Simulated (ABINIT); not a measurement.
Crystal: WC.

```
W C
1.0
     0.00000    2.19268    2.19268
     2.19268    0.00000    2.19268
     2.19268    2.19268    0.00000
W C
1 1
Cartesian
  0.0000 0.0000 0.0000
  2.1927 2.1927 2.1927
```

Measurements of this composition are mostly on another form, of space group No. 187.

Base run:

```yaml
Program: ABINIT 10.8.3 (patched build)
Functional: WC
Potentials_or_basis: JTH PAW PBE v2.0
Cutoff: 626 eV
k_mesh: 10 × 10 × 10
Occupations: fermi-dirac, width 0.05 eV
Spin: no spin polarisation
```

Its results: band gap on the k mesh none (metal or under the smearing width); pressure -7.7 GPa.

Task: After a change of settings the same cell gave: band gap on the k mesh none (metal or under the smearing width); pressure -11.8 GPa. Which change was it?
A. functional from WC to PBEsol
B. functional from WC to AM05
C. functional from WC to LDA
D. functional from WC to PW91

Result: B.

Caveats: the PAW data sets were made with another functional, which shifts forces and pressure a little.

Runs at the PBE level aren't shown here.

Timing: 10 timed runs behind this (inputs of 2 atoms) needed 24 to 90 s of wall time each (median 32 s), on one thread of Arm Neoverse V1. Among them: LDA single point, 24 s; PW91 single point, 40 s. The times give a sense of scale, and aren't a controlled comparison. The hosts were shared with other jobs.
